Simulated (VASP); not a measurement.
Crystal: TbO2.

```
Tb O
1.0
     0.00000    2.61000    2.61000
     2.61000    0.00000    2.61000
     2.61000    2.61000    0.00000
Tb O
1 2
Direct
  0.00000 0.00000 0.00000
  0.75000 0.75000 0.75000
  0.25000 0.25000 0.25000
```

Base run:

```yaml
Program: VASP 6.6.1
Functional: BLYP
Potentials_or_basis: VASP PAW PBE potentials, release 64 (Tb, O)
Cutoff: 520 eV
k_mesh: 7 × 7 × 7
Occupations: fermi-dirac, width 0.05 eV
Spin: collinear spin, ferromagnetic start
Starting_moments: "[6.0, 0.0, 0.0] μB"
```

Its results: band gap on the k mesh 0.33 eV, indirect (least direct gap 0.38 eV); pressure 20.7 GPa; net moment 6.99 μB per cell; site moments Tb +6.16; O +0.31 μB.

**Question.** The run is repeated on the same cell with these changes: functional from BLYP to r2SCAN. What comes out?

**Answer.** Band gap on the k mesh 0.76 eV, indirect (least direct gap 0.83 eV); pressure 6.4 GPa; net moment 7.00 μB per cell; site moments Tb +6.26; O +0.25 μB.

r2SCAN gives the wider gap, since meta-GGAs in the generalised Kohn-Sham scheme recover part of the derivative discontinuity.

Caveats: the magnetic or orbital state may not be the lowest; the PAW data sets were made with another functional, which shifts forces and pressure a little; spin-orbit coupling is left out, which moves the levels of the heavy elements; the mesh misses the band edges, which the band path finds closer together; without U or exact exchange the f levels are misplaced, which can shift volumes.

Wall-clock times with 3 atoms in the input: BLYP band structure, 5 min; r2SCAN band structure, 11 min. They ran on one MPI rank of Intel Xeon 6975P-C (Granite Rapids). Launch command: `mpirun -np 1 vasp_std > vasp.out`. The times give a sense of scale, and aren't a controlled comparison. The hosts were shared, so the times are rough.
